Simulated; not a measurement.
## Computed properties of TlF

```yaml
crystal:
  lattice:
    - [-1.88550, 1.88550, 3.05750]
    - [1.88550, -1.88550, 3.05750]
    - [1.88550, 1.88550, -3.05750]
  atoms:
    - { symbol: Tl, position: [0.00000, 0.00000, 0.00000] }
    - { symbol: F, position: [0.50000, 0.50000, 0.00000] }
```

Atoms are numbered in the order listed.

The cell is COD entry 1542071, as deposited and not checked against the literature; nothing was relaxed.

No spin–orbit coupling, which matters for the heavy atoms here.

Levels of theory: DFT, LDA, all-electron LAPW, scalar-relativistic; DFT, LDA, PAW with the program's default frozen-core files, scalar-relativistic; DFT, LDA, all-electron PAW with datasets made for the crystal, scalar-relativistic.

For LAPW: a Γ-centred 10×10×10 k mesh, Fermi–Dirac smearing of 0.02 eV, basis error target 0.25 meV/atom, no spin polarisation. PAW takes a cutoff of 420 eV at this cell (files made with PBE, cores remade for this functional). The crystal-made all-electron datasets (AE datasets) take a cutoff of 260 eV at this cell. The runs share mesh, smearing and spin set-up. Values come from LAPW unless marked.

No spin–orbit coupling: at heavy atoms the gradients can be off by tens of per cent for that reason.

- Pressure at this cell: -2.24 GPa
- Band gap: 1.82 eV, direct at N (0, 0.5, 0)
- Stress xx, yy, zz (compression positive): -1.21, -1.21, -4.29 GPa
- Löwdin charges (with 0.03 e of the cell spilling out of the atomic basis, so their sizes and signs hang on that basis): Tl1 0.50, F2 -0.47 e
- Bader charges (from the PAW run): Tl1 +0.80, F2 -0.80 e
- Field gradients Vzz (crystal-made datasets): Tl1 15.64 (η = 0.00), F2 -0.21 (η = 0.00) in 10²¹ V/m²
- Volume per atom: 21.74 Å³

Timing: 3 timed runs behind this (inputs of 2 atoms) took 15 to 46 s of wall time each, on one thread of Arm Neoverse V2. Launch command: `dft run input.yaml --threads 1 --pin off --max-ram 3072MiB --backend cpu --events-out ev --progress --plain --runs-dir out`. The hosts were shared with other jobs. The program was a development build.
